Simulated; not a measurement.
# FeAgO2 (R-3m): energies of magnetic orders

An exercise on one series of results from a longer session: the logs are not shown, and one member is left open.

Program: an electronic-structure code. Level of theory: DFT PBE, scalar-relativistic, plane waves, PAW. These are calculated values, not measurements.

## The starting structure

The structure is trigonal, space group R-3m (No. 166). Conventional cell: a = 3.063 Å, b = 3.063 Å, c = 18.851 Å, α = 90.00°, β = 90.00°, γ = 120.00°. Fe (site symmetry -3m) has 6 O at 2.05 Å as nearest neighbours. Around Ag (site symmetry -3m) lie 2 O at 2.09 Å. O (site symmetry 3m) is surrounded by 3 Fe at 2.05 Å and 1 Ag at 2.09 Å.

As a file:

```xyz
4
Lattice="1.5313 0.8841 6.2836 -1.5313 0.8841 6.2836 0.0000 -1.7682 6.2836" Properties=species:S:1:pos:R:3 pbc="T T T"
Fe    0.0000    0.0000    9.4254
Ag    0.0000    0.0000    0.0000
O     0.0000    0.0000    2.0949
O     0.0000    0.0000   16.7558
```

An earlier run at PBE left this cell at 12.760 Å³/atom and 0.01 GPa (10×10×10 mesh).

The first run:

Contents of input.yaml:

```yaml
crystal:
  lattice:
    - [1.5312726917, -0.8840807008, 12.5671922567]
    - [0.0, 1.7681614014, 12.5671922567]
    - [-1.5312726917, -0.8840807008, 12.5671922567]
  atoms:
    - { symbol: Fe, position: [0.25, 0.25, 0.25], spin: 5.0 }
    - { symbol: Ag, position: [0.0, 0.0, 0.0] }
    - { symbol: O, position: [0.0555665589, 0.0555665589, 0.0555665589] }
    - { symbol: O, position: [0.4444334411, 0.4444334411, 0.4444334411] }
    - { symbol: Fe, position: [0.75, 0.75, 0.75], spin: 5.0 }
    - { symbol: Ag, position: [0.5, 0.5, 0.5] }
    - { symbol: O, position: [0.5555665589, 0.5555665589, 0.5555665589] }
    - { symbol: O, position: [0.9444334411, 0.9444334411, 0.9444334411] }
basis:
  ecutwfc: 420
  ecutrho_ratio: 4
kpoints:
  mp_grid: { grid: [8, 8, 8] }
hamiltonian:
  xc: pbe
  pseudopotentials: { kind: paw, frozen_core: stored }
scf:
  occupations: { method: gaussian, width: 0.05 }
  lower_state_search: "off"
output:
  forces: true
  stress: true
  eigenvalues: true
  populations: true
magnetization:
  spin_polarized: true
```

On the command line:

```console
$ dft run input.yaml --threads 2 --pin off --max-ram 5120MiB --backend cpu --events-out ev --progress --plain --runs-dir out
```

Steps of the session up to this table: Ferromagnetic, larger cell; Antiferromagnetic, propagation vector (0, 0, 3/2); Antiferromagnetic, propagation vector (0, -1/2, 1/2); Antiferromagnetic, propagation vector (-1/2, 0, 1); No spin polarisation.

One table of the session follows, with a row left open; its other results are not shown here.

| order | above the lowest (meV/atom) | largest moment (μB) | pressure (GPa) |
| --- | --- | --- | --- |
| ferromagnetic | 32.7 | 3.77 | 0.0 |
| antiferromagnetic, propagation vector (0, 0, 3/2) | ? | ? | ? |
| antiferromagnetic, propagation vector (0, -1/2, 1/2) | 1.1 | 3.64 | -1.5 |
| antiferromagnetic, propagation vector (-1/2, 0, 1) | 0.0 | 3.64 | -1.6 |
| no spin polarisation | 165.4 | 0.00 | -16.3 |

Estimate the missing values for antiferromagnetic, propagation vector (0, 0, 3/2).

As computed: above the lowest (meV/atom): 28.8; largest moment (μB): 3.78; pressure (GPa): 0.0. In the column «above the lowest (meV/atom)» it lies between antiferromagnetic, propagation vector (0, -1/2, 1/2) (1.1) and ferromagnetic (32.7).

The first row is the run of the earlier session that started with parallel moments (-3301.0073 eV/atom).

To keep in mind: Only these orders were tried, at zero temperature; the one found in experiment may not be among them. Warnings in the runs' records: given moment on shells.

Wall time of the runs with 4 to 8 atoms in the input, where recorded: PBE single point (7 runs), 6.6 to 71 s each; PBE cell relaxation (2 runs), 2.2 to 5 min each. They ran on 2 threads of Intel Xeon at 2.7 GHz. This isn't a like-for-like benchmark. The hosts were shared, and the program was a development build.
